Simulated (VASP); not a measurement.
Here is a VASP 6.6.1 calculation.

Contents of INCAR:

```
SYSTEM = PtSeS
PREC = Accurate ; ENCUT = 520
EDIFF = 1E-6 ; ISMEAR = 0
SIGMA = 0.01 ; LREAL = .False.
LASPH = .True. ; NELM = 100
ALGO = Normal ; ISIF = 2
LWAVE = .False. ; LCHARG = .True.
GGA = CA ; LELF = .True.
LVHAR = .True. ; NBANDS = 18
```

KPOINTS

```
regular mesh
0
Gamma
  12 12 6
  0 0 0
```

POSCAR

```
PtSeS
1.0
    3.6419184823      0.0000000000      0.0000000000
   -1.8209592412      3.1539939242      0.0000000000
    0.0000000000      0.0000000000      5.1720997165
Pt Se S
1 1 1
Direct
    0.3333333333      0.6666666667      0.0079363626
    0.0000000000      0.0000000000      0.7517038543
    0.6666666667      0.3333333333      0.2403597831
```

Potentials or basis: VASP PAW LDA potentials, release 64 (Pt, Se, S).

The run is started by

```sh
$ cat potpaw_LDA.64/Pt/POTCAR potpaw_LDA.64/Se/POTCAR potpaw_LDA.64/S/POTCAR > POTCAR
$ mpirun -np 1 vasp_std > vasp.out
```

Problem. Predict the band gap on the k mesh.

Solution. 0.07 eV, indirect (least direct gap 0.68 eV).

Problem. What does it give for the largest force?

Solution. 0.310 eV/Å.

Stress tensor (GPa, compression positive):
```
-3.40  0.00  0.00
 0.00 -3.40  0.00
 0.00  0.00 -4.27
```

Caveat: spin-orbit coupling is left out, which moves the levels of the heavy elements. A hybrid or GW would open this gap; LDA tends to underestimate it.

The LDA single point behind this (3 atoms in its input) took 43 s (wall time) on one MPI rank of AMD EPYC 9R45 (Zen 5). The host was shared, so the time is rough.
